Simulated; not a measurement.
# SrRuO3: further runs on the relaxed cell

One table from this session's results is given with a row withheld; the runs are named, their logs left out.

Program: an electronic-structure code. Level of theory: DFT PBE, scalar-relativistic, plane waves, PAW. These are calculated values, not measurements.

## Starting point

The structure is cubic, space group Pm-3m (No. 221). The conventional cell has a = 3.963 Å, b = 3.963 Å, c = 3.963 Å, α = 90.00°, β = 90.00°, γ = 90.00°. Sr (site symmetry m-3m) has 12 O at 2.80 Å as nearest neighbours. Ru (site symmetry m-3m) has 6 O at 1.98 Å as nearest neighbours. O (site symmetry 4/mmm) is surrounded by 2 Ru at 1.98 Å and 4 Sr at 2.80 Å.

Structure file:

```
CELL_PARAMETERS angstrom
3.96301 0.00000 0.00000
0.00000 3.96301 0.00000
0.00000 0.00000 3.96301
ATOMIC_POSITIONS crystal
Sr 0.50000 0.50000 0.50000
Ru 0.00000 0.00000 0.00000
O 0.50000 0.00000 0.00000
O 0.00000 0.00000 0.50000
O 0.00000 0.50000 0.00000
```

It goes back to an entry of the Materials Project, which need not be the stable form.

This cell was relaxed beforehand with the same method: volume 12.45 Å³/atom, gap on the mesh none (metal), site moments up to 0.9 μB.

The first run:

Input file input.yaml:

```yaml
crystal:
  lattice:
    - [3.9229771121, 0.0, 0.0]
    - [0.0, 3.9229771121, 0.0]
    - [0.0, 0.0, 3.9229771121]
  atoms:
    - { symbol: Sr, position: [0.5, 0.5, 0.5] }
    - { symbol: Ru, position: [0.0, 0.0, 0.0], spin: 1.0 }
    - { symbol: O, position: [0.5, 0.0, 0.0], spin: 0.16 }
    - { symbol: O, position: [0.0, 0.0, 0.5], spin: 0.16 }
    - { symbol: O, position: [0.0, 0.5, 0.0], spin: 0.16 }
basis:
  ecutwfc: 420
kpoints:
  mp_grid: { grid: [10, 10, 10] }
hamiltonian:
  xc: pbe
scf:
  occupations: { method: gaussian, width: 0.1 }
output:
  forces: true
  stress: true
  eigenvalues: true
  populations: true
magnetization:
  spin_polarized: true
```

Steps of the session up to this table: Volume × 0.97; Point at V/V0 = 1.03; Volume × 0.94; Point at V/V0 = 1.06; The cell scaled to 0.91 of its volume; Volume × 1.10; The cell scaled to 0.88 of its volume.

One of the session's tables, all rows but one given; the rest of the session is left out.

It belongs to the step «Equation of state». 

```
volume (Å³/atom)  energy above the lowest point (meV/atom)  pressure (GPa)  largest moment (μB)
          10.954                                     116.9           28.61                 0.64
          11.328                                      61.4           19.42                 0.69
          11.701                                         ?               ?                    ?
          12.075                                       5.7            5.31                 0.81
          12.448                                       0.0           -0.01                 0.91
          12.822                                       4.9           -3.77                 1.14
          13.195                                      17.6           -7.51                 1.23
          13.693                                      47.9          -11.91                 1.28
```

**Question.** Estimate the row for volume (Å³/atom) = 11.701.

Worked estimate for «energy above the lowest point (meV/atom)». A straight line through the neighbours (11.328, 61.4) and (12.075, 5.7) gives 61.4 + (5.7 − 61.4) × (11.701 − 11.328) / (12.075 − 11.328) = 33.6; a parabola fitted to 4 rows on both sides gives 25.3.

**Answer.** energy above the lowest point (meV/atom): 25.4; pressure (GPa): 11.76; largest moment (μB): 0.74. In «energy above the lowest point (meV/atom)» the line misses by +8.2 and the parabola by -0.1.

Wall times with 5 atoms in the input, where recorded: PBE single point (7 runs), 19 to 24 s each; PBE cell relaxation, 2 min. They ran on one thread (processor not recorded). This isn't a like-for-like benchmark. The program was a development build.
